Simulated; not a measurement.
This script makes an equation of state with a fit of LiMoO₂, space group R-3m with the Python package of the program (0.2.0).

`run_eos.py`:
```python
"""Equation of state of LiMoO2."""

import argparse

import dft
import numpy as np

parser = argparse.ArgumentParser(description="Equation of state of LiMoO2.")
parser.add_argument("--functional", required=True, help="exchange-correlation functional")
parser.add_argument("--filling", required=True, help="how the bands are filled")
parser.add_argument("--ecut", type=float, default=500.0, help="plane-wave cutoff (eV)")
parser.add_argument("--kgrid", type=int, nargs=3, required=True, help="k-point sampling")
args = parser.parse_args()

VECTORS = np.array([
    [1.384635, 0.799419, 5.349834],
    [-1.384635, 0.799419, 5.349834],
    [0.0, -1.598839, 5.349834],
])
SITES = [
    ("Li", [0.5, 0.5, 0.5]),
    ("Mo", [0.0, 0.0, 0.0]),
    ("O", [0.246393, 0.246393, 0.246393]),
    ("O", [0.753607, 0.753607, 0.753607]),
]


def on_lattice(cell):
    crystal = dft.Crystal(lattice=dft.Lattice.of(cell))
    for symbol, position in SITES:
        crystal = crystal.atom(symbol, position)
    return crystal

# scale the volume, keep shape and fractions
volumes, energies = [], []
for scale in np.linspace(0.9, 1.1, 9):
    cell = VECTORS * scale ** (1 / 3)
    calc = on_lattice(cell).calculation()
    calc = calc.functional(args.functional)
    calc = calc.occupations(args.filling, width=100 * dft.meV)
    calc = calc.basis(args.ecut)
    calc = calc.kpoints(*args.kgrid)
    summary = calc.run(threads=1).report
    volumes.append(abs(np.linalg.det(cell)) / len(SITES))
    energies.append(summary["free_energy_ev"] / len(SITES))
    print(f"V = {volumes[-1]:8.4f} A^3/atom  F = {energies[-1]:.5f} eV/atom")

# third-order Birch-Murnaghan: a cubic in V^(-2/3)
x = np.array(volumes) ** (-2 / 3)
poly = np.polynomial.Polynomial.fit(x, energies, 3).convert()
roots = poly.deriv().roots()
x0 = min((r.real for r in roots if abs(r.imag) < 1e-9 and poly.deriv(2)(r.real) > 0), key=lambda r: abs(r - x.mean()))
v0 = x0 ** -1.5
b0 = 4 / 9 * poly.deriv(2)(x0) * v0 ** (-7 / 3) * 160.21766
b1 = 4 + 2 / 3 * x0 * poly.deriv(3)(x0) / poly.deriv(2)(x0)
print(f"V0 = {v0:.4f} A^3/atom, B0 = {b0:.1f} GPa, dB/dP = {b1:.2f}")
```

From its runs, with one value withheld:

| V (Å³/atom) | F less the lowest row shown (meV/atom) |
| --- | --- |
| 7.994 | 110.53 |
| 8.216 | 65.63 |
| 8.438 | 33.66 |
| 8.661 | 12.98 |
| 8.883 | 2.17 |
| 9.105 | 0.00 |
| 9.327 | 5.39 |
| 9.549 | 17.40 |
| 9.771 | ? |

What is the missing energy at 9.771 Å³ an atom?

A third-order Birch-Murnaghan fit, E = E0 + (9 V0 B0 / 16) [(t - 1)³ B' + (t - 1)² (6 - 4t)] with t = (V0/V)^(2/3), through the 8 rows shown gives V0 = 9.053 Å³, B0 = 229.0 GPa, B' = 4.40 and E0 = -0.21 meV. At V = 9.771 Å³, t = 0.95042, and the fit extrapolates to 35.22 meV. The run gave 35.20 meV, a miss of 0.03 meV.

Notes:
- The cell holds an odd number of electrons and is run without spin, so a magnetic state may lie lower.
- Shape and fractional positions are held along the curve, so the bulk modulus is an upper value where they are free to relax.
- The mesh is modest for a metal, so energies can be off by several to tens of meV an atom and pressures by half a GPa or more; differences at equal mesh fare better.
- This cell is a computed structure, which may not be the phase found in nature.
- The whole script took 29 s on 1 thread of Arm Neoverse V2, with other jobs on the host, peak memory 0.45 GiB.
